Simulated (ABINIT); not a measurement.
# AlAs (F-43m) in ABINIT: further runs

One crystal, AlAs, is run at these levels: r2SCAN; tasks: band structure.

All numbers are computed with ABINIT 10.8.3 (patched build); they aren't measurements. Logs are shortened: lines on timing, memory, paths and dates and some standing lists are left out, and cuts for length are marked. The log counts tension as positive stress, the text compression.

### 1 The structure

It takes space group F-43m (No. 216, cubic). The conventional cell has a = 5.661 Å, b = 5.661 Å, c = 5.661 Å, α = 90.00°, β = 90.00°, γ = 90.00°. As (site symmetry -43m) has 4 Al at 2.45 Å as nearest neighbours. Al (site symmetry -43m) has 4 As at 2.45 Å as nearest neighbours.

### 2 Band structure, r2SCAN

run.abi reads:

```
# Datasets: ground state, then fixed potential
ndtset 2

# Pseudopotentials
pp_dirpath "./"
pseudos "As.GGA_PBE-dft.xml, Al.GGA_PBE-dft.xml"

# Structure
acell 3*1.0 Angstrom
rprim
     0.0000000000     2.8304000000     2.8304000000
     2.8304000000     0.0000000000     2.8304000000
     2.8304000000     2.8304000000     0.0000000000
ntypat 2
znucl 33 13
natom 2
typat 1 2
xred
     0.7500000000     0.7500000000     0.7500000000
     0.0000000000     0.0000000000     0.0000000000

# Plane-wave basis
ecut 18.0
pawecutdg 36.0
pawovlp 30

# Exchange and correlation
ixc -497498
usekden 1
pawxcdev 0

# Bands and occupations
occopt 3
tsmear 0.00183747

# SCF cycle
nstep 100

# Output
iomode 3
prtwf 0
prteig 0
prtebands 0
enunit 1
prtden1 1
prtkden1 1

# Dataset 1
kptopt1 1
ngkpt1 8 8 8
nshiftk1 1
shiftk1 0.0 0.0 0.0
nband1 13
tolvrs1 1.0e-7

# Dataset 2: bands along G-X-W-K-G-L-U-W-L-K
iscf2 -2
getden2 1
getkden2 1
nband2 19
nbdbuf2 4
tolwfr2 1.0e-11
kptopt2 -9
ndivsm2 6
prteig2 1
prtvol2 -3
kptbounds2
     0.0000000000     0.0000000000     0.0000000000
     0.5000000000     0.0000000000     0.5000000000
     0.5000000000     0.2500000000     0.7500000000
     0.3750000000     0.3750000000     0.7500000000
     0.0000000000     0.0000000000     0.0000000000
     0.5000000000     0.5000000000     0.5000000000
     0.6250000000     0.2500000000     0.6250000000
     0.5000000000     0.2500000000     0.7500000000
     0.5000000000     0.5000000000     0.5000000000
     0.3750000000     0.3750000000     0.7500000000
```

Potentials or basis: unnamed-code PAW PBE default generated set, frozen core.

Run with:

```
$ mpirun --bind-to none -np 4 abinit run.abi > log 2>&1
```

run.abo:

```text
[... set-up lines left out ...]
 ETOT  1  -106.16017079056    -1.062E+02 3.966E+01 1.807E+00
 ETOT  2  -106.94068286092    -7.805E-01 6.790E-01 1.986E+00
 ETOT  3  -106.93094344873     9.739E-03 1.782E-01 7.431E-01
 ETOT  4  -106.92832251820     2.621E-03 3.815E-02 3.972E-02
 ETOT  5  -106.92838483998    -6.232E-05 1.270E-02 2.301E-02
 ETOT  6  -106.92830761773     7.722E-05 4.042E-02 1.472E-03
 ETOT  7  -106.92830136765     6.250E-06 4.234E-03 5.258E-04
 ETOT  8  -106.92829807486     3.293E-06 3.835E-03 1.280E-05
 ETOT  9  -106.92829808411    -9.253E-09 9.734E-04 7.929E-07
 ETOT 10  -106.92829808294     1.170E-09 7.164E-04 1.459E-07
 ETOT 11  -106.92829808266     2.860E-10 2.774E-04 8.247E-09

 At SCF step   11       nres2   =  8.25E-09 < tolvrs=  1.00E-07 =>converged.

Result for kinetic energy density :

--------------------------------------------------------------------------------
 Total kinetic energy density [Ha/Bohr^3]
)     Maximum=    1.6866E-01  at reduced coord.    0.7556    0.8000    0.8000
)     Minimum=    7.2018E-04  at reduced coord.    0.0222    0.0222    0.0222
   Integrated=    4.6699E+00
--------------------------------------------------------------------------------

 Cartesian components of stress tensor (hartree/bohr^3)
  sigma(1 1)= -1.89057017E-05  sigma(3 2)=  0.00000000E+00
  sigma(2 2)= -1.89057017E-05  sigma(3 1)=  0.00000000E+00
  sigma(3 3)= -1.89057017E-05  sigma(2 1)=  0.00000000E+00

--- !ResultsGS
iteration_state: {dtset: 1, }
comment   : Summary of ground state results
lattice_vectors:
- [  0.0000000,   5.3486808,   5.3486808, ]
- [  5.3486808,   0.0000000,   5.3486808, ]
- [  5.3486808,   5.3486808,   0.0000000, ]
lattice_lengths: [   7.56418,    7.56418,    7.56418, ]
lattice_angles: [ 60.000,  60.000,  60.000, ] # degrees, (23, 13, 12)
lattice_volume:   3.0603426E+02
convergence: {deltae:  2.860E-10, res2:  8.247E-09, residm:  2.774E-04, diffor: null, }
etotal    :  -1.06928298E+02
entropy   :   0.00000000E+00
fermie    :   7.14710802E-02
cartesian_stress_tensor: # hartree/bohr^3
- [ -1.89057017E-05,   0.00000000E+00,   0.00000000E+00, ]
- [  0.00000000E+00,  -1.89057017E-05,   0.00000000E+00, ]
- [  0.00000000E+00,   0.00000000E+00,  -1.89057017E-05, ]
pressure_GPa:   5.5622E-01
xred      :
- [  7.5000E-01,   7.5000E-01,   7.5000E-01, As]
- [  0.0000E+00,   0.0000E+00,   0.0000E+00, Al]
cartesian_forces: # hartree/bohr
- [ -0.00000000E+00,  -0.00000000E+00,  -0.00000000E+00, ]
- [ -0.00000000E+00,  -0.00000000E+00,  -0.00000000E+00, ]
force_length_stats: {min:   0.00000000E+00, max:   0.00000000E+00, mean:   0.00000000E+00, }
...

 Integrated electronic density in atomic spheres:
 ------------------------------------------------
 Atom  Sphere_radius  Integrated_density
    1        2.63806         14.42902928
    2        2.63806          2.19001748

================================================================================

 ----iterations are completed or convergence reached----

 Mean square residual over all n,k,spin=   23.619E-07; max=  27.743E-05
 reduced coordinates (array xred) for    2 atoms
       0.750000000000      0.750000000000      0.750000000000
       0.000000000000      0.000000000000      0.000000000000
 rms dE/dt=  0.0000E+00; max dE/dt=  0.0000E+00; dE/dt below (all hartree)
    1       0.000000000000      0.000000000000      0.000000000000
    2       0.000000000000      0.000000000000      0.000000000000

 cartesian coordinates (angstrom) at end:
    1      4.24560000000000     4.24560000000000     4.24560000000000
    2      0.00000000000000     0.00000000000000     0.00000000000000

 cartesian forces (hartree/bohr) at end:
    1     -0.00000000000000    -0.00000000000000    -0.00000000000000
    2     -0.00000000000000    -0.00000000000000    -0.00000000000000
 frms,max,avg= 0.0000000E+00 0.0000000E+00   0.000E+00  0.000E+00  0.000E+00 h/b

 cartesian forces (eV/Angstrom) at end:
    1     -0.00000000000000    -0.00000000000000    -0.00000000000000
    2     -0.00000000000000    -0.00000000000000    -0.00000000000000
 frms,max,avg= 0.0000000E+00 0.0000000E+00   0.000E+00  0.000E+00  0.000E+00 e/A
 length scales=  1.889726125908  1.889726125908  1.889726125908 bohr
              =  1.000000000000  1.000000000000  1.000000000000 angstroms
 Fermi (or HOMO) energy (eV) =   1.94483   Average Vxc (eV)=  -9.39606
[... 91 lines left out ...]
  3.00E-12  2.88E-12  7.22E-12  3.05E-12  4.84E-12  4.09E-12  8.55E-12  3.73E-12
  1.46E-12  3.38E-09  5.68E-08
 -1.2492E+00 -1.2492E+00 -1.2492E+00 -1.2487E+00 -1.2487E+00 -4.1471E-01
  3.8117E-02  3.8117E-02  3.8117E-02  1.3717E-01  2.1141E-01  2.1141E-01
  2.1141E-01  3.8952E-01  3.8952E-01  3.9620E-01  4.9033E-01  4.9033E-01
  4.9033E-01
 Non-SCF case, kpt    2 (  0.02941  0.00000  0.02941), residuals and eigenvalues=
  3.35E-12  2.60E-12  9.25E-12  2.15E-12  3.56E-12  9.91E-13  4.55E-12  5.63E-12
  5.64E-12  6.50E-12  1.81E-12  1.62E-12  4.56E-12  3.47E-12  8.65E-12  6.43E-12
  1.81E-10  9.00E-09  2.61E-09
 -1.2492E+00 -1.2492E+00 -1.2492E+00 -1.2487E+00 -1.2487E+00 -4.1427E-01
  3.4066E-02  3.6873E-02  3.6873E-02  1.4146E-01  2.0981E-01  2.1334E-01
[... 796 lines left out ...]
  6.25E-12  2.42E-12  8.30E-12  1.75E-12  5.28E-12  5.03E-12  2.17E-12  4.34E-06
  1.15E-05  9.93E-05  1.06E-03
 -1.2492E+00 -1.2492E+00 -1.2491E+00 -1.2487E+00 -1.2487E+00 -3.4144E-01
 -1.5417E-01 -9.1597E-02 -2.7090E-02  1.3926E-01  2.5534E-01  3.4786E-01
  3.4997E-01  3.8588E-01  4.1493E-01  6.0452E-01  6.2972E-01  6.5009E-01
  6.8296E-01
 Non-SCF case, kpt  103 (  0.37500  0.37500  0.75000), residuals and eigenvalues=
  1.67E-12  3.03E-12  1.50E-12  9.81E-12  9.19E-13  9.25E-12  1.71E-12  7.01E-12
  9.77E-12  2.05E-12  2.08E-12  4.86E-12  9.59E-13  2.88E-12  3.59E-12  2.25E-05
  1.43E-04  8.32E-05  4.78E-04
 -1.2492E+00 -1.2491E+00 -1.2491E+00 -1.2487E+00 -1.2487E+00 -3.4013E-01
 -1.5543E-01 -9.0353E-02 -3.0187E-02  1.3487E-01  2.3820E-01  3.6227E-01
  3.7190E-01  3.8406E-01  4.2051E-01  6.1414E-01  6.4203E-01  6.5546E-01
  6.7624E-01

Result for kinetic energy density :

--------------------------------------------------------------------------------
 Total kinetic energy density [Ha/Bohr^3]
)     Maximum=    1.6866E-01  at reduced coord.    0.7556    0.8000    0.8000
)     Minimum=    7.2018E-04  at reduced coord.    0.0222    0.0222    0.0222
   Integrated=    4.6699E+00
--------------------------------------------------------------------------------

--- !ResultsGS
iteration_state: {dtset: 2, }
comment   : Summary of ground state results
lattice_vectors:
- [  0.0000000,   5.3486808,   5.3486808, ]
- [  5.3486808,   0.0000000,   5.3486808, ]
- [  5.3486808,   5.3486808,   0.0000000, ]
lattice_lengths: [   7.56418,    7.56418,    7.56418, ]
lattice_angles: [ 60.000,  60.000,  60.000, ] # degrees, (23, 13, 12)
lattice_volume:   3.0603426E+02
convergence: {deltae:  0.000E+00, res2:  0.000E+00, residm:  9.974E-12, diffor:  0.000E+00, }
etotal    :  -1.06928298E+02
entropy   :   0.00000000E+00
fermie    :   7.14710802E-02
cartesian_stress_tensor: null
pressure_GPa: null
xred      :
- [  7.5000E-01,   7.5000E-01,   7.5000E-01, As]
- [  0.0000E+00,   0.0000E+00,   0.0000E+00, Al]
cartesian_forces: null
force_length_stats: {min: null, max: null, mean: null, }
...

 Integrated electronic density in atomic spheres:
 ------------------------------------------------
 Atom  Sphere_radius  Integrated_density
    1        2.63806         14.42902928
    2        2.63806          2.19001748

================================================================================

 ----iterations are completed or convergence reached----

 Mean square residual over all n,k,spin=   42.572E-13; max=  99.736E-13
 reduced coordinates (array xred) for    2 atoms
       0.750000000000      0.750000000000      0.750000000000
       0.000000000000      0.000000000000      0.000000000000

 cartesian coordinates (angstrom) at end:
    1      4.24560000000000     4.24560000000000     4.24560000000000
    2      0.00000000000000     0.00000000000000     0.00000000000000
 length scales=  1.889726125908  1.889726125908  1.889726125908 bohr
              =  1.000000000000  1.000000000000  1.000000000000 angstroms
 Eigenvalues (   eV  ) for nkpt= 103  k points:
 kpt#   1, nband= 19, wtk=  1.00000, kpt=  0.0000  0.0000  0.0000 (reduced coord)
 -33.99271  -33.99271  -33.99271  -33.97951  -33.97951  -11.28475    1.03721    1.03721
   1.03721    3.73251    5.75275    5.75275    5.75275   10.59944   10.59944   10.78124
  13.34256   13.34256   13.34256
 kpt#   2, nband= 19, wtk=  1.00000, kpt=  0.0294  0.0000  0.0294 (reduced coord)
 -33.99272  -33.99269  -33.99269  -33.97951  -33.97950  -11.27275    0.92698    1.00337
   1.00337    3.84944    5.70918    5.80538    5.80538   10.44170   10.61566   10.84995
  13.36998   13.36998   13.44945
 kpt#   3, nband= 19, wtk=  1.00000, kpt=  0.0588  0.0000  0.0588 (reduced coord)
 -33.99274  -33.99263  -33.99263  -33.97952  -33.97947  -11.23684    0.64173    0.90679
   0.90679    4.15184    5.58579    5.95815    5.95815   10.04830   10.66431   11.05179
  13.45224   13.45224   13.69728
 kpt#   4, nband= 19, wtk=  1.00000, kpt=  0.0882  0.0000  0.0882 (reduced coord)
 -33.99278  -33.99254  -33.99254  -33.97955  -33.97943  -11.17737    0.25880    0.75997
   0.75997    4.55199    5.40064    6.19808    6.19808    9.55760   10.74537   11.36782
  13.58939   13.58939   13.98391
 kpt#   5, nband= 19, wtk=  1.00000, kpt=  0.1176  0.0000  0.1176 (reduced coord)
[... 381 lines left out ...]
  -0.51439    4.11409    7.52390    8.40123    8.56422   10.86809   11.47469   14.82534
  16.73526   16.89193   19.36672
 kpt# 101, nband= 19, wtk=  1.00000, kpt=  0.4000  0.4000  0.7000 (reduced coord)
 -33.99262  -33.99125  -33.99098  -33.97969  -33.97893   -9.35148   -4.19348   -2.40131
  -0.63363    3.93968    7.38617    8.87195    8.94742   10.68283   11.33189   15.65093
  16.97328   17.31908   19.21653
 kpt# 102, nband= 19, wtk=  1.00000, kpt=  0.3875  0.3875  0.7250 (reduced coord)
 -33.99274  -33.99113  -33.99088  -33.97976  -33.97887   -9.29118   -4.19522   -2.49247
  -0.73715    3.78939    6.94807    9.46573    9.52321   10.50020   11.29078   16.44976
  17.13547   17.68992   18.58422
 kpt# 103, nband= 19, wtk=  1.00000, kpt=  0.3750  0.3750  0.7500 (reduced coord)
 -33.99287  -33.99103  -33.99081  -33.97982  -33.97881   -9.25552   -4.22950   -2.45864
  -0.82144    3.66997    6.48183    9.85789   10.12000   10.45093   11.44279   16.71162
  17.47052   17.83589   18.40155

== END DATASET(S) ==============================================================
================================================================================

 -outvars: echo values of variables after computation  --------
            acell      1.8897261259E+00  1.8897261259E+00  1.8897261259E+00 Bohr
           etotal1    -1.0692829808E+02
            fcart1    -0.0000000000E+00 -0.0000000000E+00 -0.0000000000E+00
                      -0.0000000000E+00 -0.0000000000E+00 -0.0000000000E+00
            rprim      0.0000000000E+00  2.8304000000E+00  2.8304000000E+00
                       2.8304000000E+00  0.0000000000E+00  2.8304000000E+00
                       2.8304000000E+00  2.8304000000E+00  0.0000000000E+00
           strten1    -1.8905701674E-05 -1.8905701674E-05 -1.8905701674E-05
                       0.0000000000E+00  0.0000000000E+00  0.0000000000E+00
           xangst      4.2456000000E+00  4.2456000000E+00  4.2456000000E+00
                       0.0000000000E+00  0.0000000000E+00  0.0000000000E+00
             xred      7.5000000000E-01  7.5000000000E-01  7.5000000000E-01
                       0.0000000000E+00  0.0000000000E+00  0.0000000000E+00
 Calculation completed.
```

Wall time 76 s (4 MPI ranks of Intel Xeon Platinum 8488C (Sapphire Rapids), shared host); peak memory 0.96 GiB.

Results:

```
Free energy             : -2909.6672 eV
Pressure                : 0.6 GPa
Band gap on the k mesh  : 1.80 eV, indirect (least direct gap 2.70 eV)
Band gap along the path : 1.80 eV, indirect (least direct gap 2.70 eV)
```

Levels at the corners of the path, in eV from the valence-band top:
```csv
point,band 7,band 8,band 9,band 10,band 11,band 12
Γ,0.00,0.00,0.00,2.70,4.72,4.72
X,-5.54,-2.24,-2.24,1.80,2.69,11.19
W,-5.17,-3.26,-2.88,4.73,6.17,6.31
K,-5.27,-3.50,-1.86,2.63,5.44,8.82
Γ,0.00,0.00,0.00,2.70,4.72,4.72
L,-5.70,-0.85,-0.85,2.65,5.12,5.12
U,-5.27,-3.50,-1.86,2.63,5.44,8.82
W,-5.17,-3.26,-2.88,4.73,6.17,6.31
L,-5.70,-0.85,-0.85,2.65,5.12,5.12
K,-5.27,-3.50,-1.86,2.63,5.44,8.82
```

Caveat: totals of a meta-GGA on PAW files have another zero than those of a GGA; the PAW data sets were made with another functional, which shifts forces and pressure a little; the atomic spheres overlap. r2SCAN opens gaps a little over a GGA but as a rule still falls short of measured ones.

[end of part 1 of 2]
